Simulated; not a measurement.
Runs of the program on MgTe. It takes space group Fm-3m (No. 225, cubic). The conventional cell has a = 5.945 Å, b = 5.945 Å, c = 5.945 Å, α = 90.00°, β = 90.00°, γ = 90.00°. Te (site symmetry m-3m) is surrounded by 6 Mg at 2.97 Å. Mg (site symmetry m-3m) has 6 Te at 2.97 Å as nearest neighbours. The cell comes from a database or a generator and needn't be the stable form of this composition.

| task | level | k mesh | cutoff (eV) | smearing | q mesh | points for each segment of the path | mesh quality | gap on the mesh (eV) | pressure (GPa) | V0 of scaled cells (Å³/atom) | B0 (GPa) |
| --- | --- | --- | --- | --- | --- | --- | --- | --- | --- | --- | --- |
| equation of state | LDA | 8 × 8 × 8 | 420 | fermi-dirac 0.05 eV | - | - | not flagged | - | - | 24.97 | 53 |
| phonons | PBE | 8 × 8 × 8 | 420 | fixed | 2 × 2 × 2 | 8 | not flagged | 0.46 | - | - | - |
| band structure | r2SCAN | 8 × 8 × 8 | 500 | fermi-dirac 0.05 eV | - | 14 | not flagged | (a) | 0.1 | - | - |
| equation of state | PBEsol | 8 × 8 × 8 | 420 | fermi-dirac 0.05 eV | - | - | not flagged | - | - | 25.75 | (b) |
| band structure | PBE0 | 4 × 4 × 4 | 420 | fermi-dirac 0.05 eV | - | 4 | coarse | 1.75 | 0.1 | - | - |

Alike in all rows: potentials or basis built-in PAW; no spin polarisation; cell as given.

Task: Fill in the values left out.

Result: (a) 1.00; (b) 50.

Caveats: some runs use coarse meshes; spin-orbit coupling is left out, which moves the levels of the heavy elements (some runs); the PAW data sets come from PBE, with cores solved anew for the run's functional, which leaves a small shift of forces and pressure (some runs); the thresholds are loose for stress (some runs).

A k mesh can miss the band edges, and the runs leave out spin-orbit coupling on Te.

Wall times: LDA equation of state (2 atoms), 9.1 s; r2SCAN band structure (2 atoms), 9.8 s; PBEsol equation of state (2 atoms), 11 s; PBE phonon run, 90 s; PBE0 band structure (2 atoms), 2.4 min. They ran on 2 threads of Intel Xeon Platinum 8375C (Ice Lake). Launch command of the longest: `dft run input.yaml --threads 2 --pin off --max-ram 5632MiB --backend cpu --events-out ev --progress --plain --runs-dir out`. Each time covers all that its run computed. The hosts were shared, and the program was a development build.
